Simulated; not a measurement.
# LiCoO2: pressure against volume

LiCoO2, R-3m, a = 2.849 Å, c = 14.020 Å. The structure is a COD entry; whether it is the stable form wasn't checked. The program: PBE, PAW, 420 eV, Γ-centred 12×12×12 mesh on 4 atoms, Gaussian smearing 0.02 eV; no spin polarisation. Shape and atoms are relaxed at each volume; pressure is positive in compression.

```tsv
V (Å³/atom)	P (GPa)
7.226	24.04
7.473	?
7.719	10.07
7.965	4.64
8.212	0.02
8.458	-3.92
8.705	-7.28
9.033	-11.00
```

Question: Take V0 = 8.212 Å³/atom, count pressures from its P0 = 0.02 GPa, fit the third-order Birch–Murnaghan form to the other rows, and predict the missing pressure.

Answer: With the Eulerian strain f = ½[(V0/V)^(2/3) − 1] and y = (P − P0)/[3f(1 + 2f)^(5/2)], the form is the line y = B0 + 1.5 B0 (B0′ − 4) f. Rows (f, y): 0.04451, 145.3; 0.02107, 143.4; 0.01028, 142.4; -0.00974, 141.6; -0.01906, 140.7; -0.03077, 139.9. Means f = 0.002715, y = 142.22; Σ(Δf)² = 0.003891, ΣΔfΔy = 0.2703; the slope is their ratio. y = 142.0 + 69.45 f GPa, so B0 = 142.0 GPa and B0′ = 4 + 2 × (69.45)/(3 × 142.0) = 4.33. At V = 7.473, f = 0.03244, y = 144.25 and P = 16.45 GPa. The run gave 16.47 GPa, so the fit is 0.02 GPa too low, within twice the rms miss on the fitted rows (0.02 GPa).

Wall-clock times with 4 atoms in the input, where recorded: PBE fixed-volume relaxation (7 runs), 32 to 40 s each; PBE cell relaxation, 52 s. They ran on one thread of Arm Neoverse V1. The times give a sense of scale, and aren't a controlled comparison. The hosts were shared, and the program was a development build.
